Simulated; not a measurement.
A plane-wave DFT run (scalar-relativistic PAW potentials unless the input names others): input and command.

```yaml
crystal:
  lattice:
    - [-6.6192623106, 6.6192623106, 6.6192623106]
    - [6.6192623106, -6.6192623106, 6.6192623106]
    - [6.6192623106, 6.6192623106, -6.6192623106]
  atoms:
    - { symbol: Cd, position: [0.0024585473, 0.2522242886, 0.75] }
    - { symbol: Cd, position: [-0.0002342587, 0.4975414527, 0.4975414527] }
    - { symbol: Cd, position: [0.0024585473, 0.75, 0.2522242886] }
    - { symbol: Cd, position: [0.2522242886, 0.0024585473, 0.75] }
    - { symbol: Cd, position: [0.0141788396, 0.0141788396, 0.0141788396], spin: 0.091 }
    - { symbol: Cd, position: [0.2477757114, 0.2477757114, 0.5002342587] }
    - { symbol: Cd, position: [0.2477757114, 0.5002342587, 0.2477757114] }
    - { symbol: Cd, position: [0.4858211604, 0.75, 0.75], spin: 0.091 }
    - { symbol: Cd, position: [0.2522242886, 0.75, 0.0024585473] }
    - { symbol: Cd, position: [0.4975414527, -0.0002342587, 0.4975414527] }
    - { symbol: Cd, position: [0.5002342587, 0.2477757114, 0.2477757114] }
    - { symbol: Cd, position: [0.75, 0.4858211604, 0.75], spin: 0.091 }
    - { symbol: Cd, position: [0.4975414527, 0.4975414527, -0.0002342587] }
    - { symbol: Cd, position: [0.75, 0.75, 0.4858211604], spin: 0.091 }
    - { symbol: Cd, position: [0.75, 0.0024585473, 0.2522242886] }
    - { symbol: Cd, position: [0.75, 0.2522242886, 0.0024585473] }
    - { symbol: Te, position: [0.25, 0.5, 0.0] }
    - { symbol: Te, position: [0.2421954037, 0.75, 0.75] }
    - { symbol: Te, position: [0.25, 0.0, 0.5] }
    - { symbol: Te, position: [0.5, 0.25, 0.0] }
    - { symbol: Te, position: [0.2578045963, 0.2578045963, 0.2578045963] }
    - { symbol: Te, position: [0.4987028996, 0.4987028996, 0.75], spin: 0.091 }
    - { symbol: Te, position: [0.4987028996, 0.75, 0.4987028996], spin: 0.091 }
    - { symbol: Te, position: [0.75, 0.0012971004, 0.0012971004], spin: 0.091 }
    - { symbol: Te, position: [0.5, 0.0, 0.25] }
    - { symbol: Te, position: [0.75, 0.2421954037, 0.75] }
    - { symbol: Te, position: [0.75, 0.4987028996, 0.4987028996], spin: 0.091 }
    - { symbol: Te, position: [0.0012971004, 0.75, 0.0012971004], spin: 0.091 }
    - { symbol: Te, position: [0.75, 0.75, 0.2421954037] }
    - { symbol: Te, position: [0.0012971004, 0.0012971004, 0.75], spin: 0.091 }
    - { symbol: Te, position: [0.0, 0.25, 0.5] }
    - { symbol: Te, position: [0.0, 0.5, 0.25] }
    - { symbol: Cd, position: [0.75, 0.75, 0.75], spin: 0.091 }
  host:
    lattice:
      - [0.0, 3.3096311553, 3.3096311553]
      - [3.3096311553, 0.0, 3.3096311553]
      - [3.3096311553, 3.3096311553, 0.0]
    atoms:
      - { symbol: Cd, position: [0.0, 0.0, 0.0] }
      - { symbol: Te, position: [0.25, 0.25, 0.25] }
total_charge: 1
basis:
  ecutwfc: 420
  xc_grid: 2
kpoints:
  mp_grid: { grid: [2, 2, 2], shift: [0.5, 0.5, 0.5] }
hamiltonian:
  xc: pbe
  pseudopotentials: { kind: nc }
scf:
  occupations: { method: gaussian, width: 0.01 }
  max_iter: 100
output:
  forces: true
  eigenvalues: true
magnetization:
  spin_polarized: true
  spin_orbit: true
```

```bash
dft run input.yaml --threads 4 --pin off --max-ram 10240MiB --backend cpu --events-out ev --progress --plain --runs-dir out
```

**Question.** Will this input run?

**Answer.** The program refuses it, because of spin-orbit coupling on scalar files and without noncollinear: true (magnetization: {"spin_polarized": true} → {"spin_polarized": true, "spin_orbit": true}; hamiltonian.pseudopotentials: not typed → {"kind": "nc"}). With the sound run's settings it is accepted.

Abridged log:
```
Error: 2 input errors — fix all and re-run
  1. inconsistent input (magnetization.spin_orbit, magnetization.noncollinear): true requires noncollinear: true — spin–orbit coupling acts on 2-spinor wavefunctions; set both flags
  2. inconsistent input (magnetization.spin_orbit, hamiltonian.pseudopotentials.kind): true requires a fully-relativistic hamiltonian.pseudopotentials.kind (nc_fr or paw_fr), or kind: all_electron without datasets and paw, which then solves Dirac's equation on LAPW. paw_fr resolves this project's PAW files (source: dft) by j as it reads them
```